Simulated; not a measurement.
BiClO at several levels of theory

One geometry, relaxed with PBE, and single points on it; plane waves with PAW potentials, scalar-relativistic unless the row names spin-orbit coupling. No spin polarisation. Meshes are on the primitive cell of 6 atoms. Gaps are the least over mesh and band path; pressure is positive in compression. Smearing is Gaussian, 0.02 eV.

Space group P4/nmm:1 (No. 129). a = 3.911 Å, b = 3.911 Å, c = 8.110 Å, α = 90.00°, β = 90.00°, γ = 90.00°
| atom | site | symmetry | x | y | z |
| --- | --- | --- | --- | --- | --- |
| Bi | 2c | 4mm | 0.0000 | 0.5000 | 0.1575 |
| Cl | 2c | 4mm | 0.0000 | 0.5000 | 0.6709 |
| O | 2a | -4m2 | 0.0000 | 0.0000 | 0.0000 |

| level | cutoff (eV) | k mesh | gap (eV) | pressure (GPa) | rough cost with bands (core-min) |
| --- | --- | --- | --- | --- | --- |
| PBE | 420 | 6×6×4 | 2.62 | 0.0 | 3 |

Problem. What do r2SCAN, PBE with spin-orbit coupling, PBEsol give on the same cell?

Solution.
```csv
level,cutoff (eV),k mesh,gap (eV),pressure (GPa),rough cost with bands (core-min)
r2SCAN,500,6×6×4,3.03,-2.7,4
PBE with spin-orbit coupling,420,6×6×4,2.30,0.4,5
PBEsol,420,6×6×4,2.51,-3.6,2.8
```

Spin-orbit coupling is left out except in a row that names it, which matters for the bands of heavy elements. Each cell of BiClO holds layers, and where no dispersion correction was added their binding is poorly described.

Hardware used for the timed runs behind this: one thread of Intel Xeon at 2.5 GHz (Skylake/Cascade Lake). The hosts were shared, and the program was a development build.
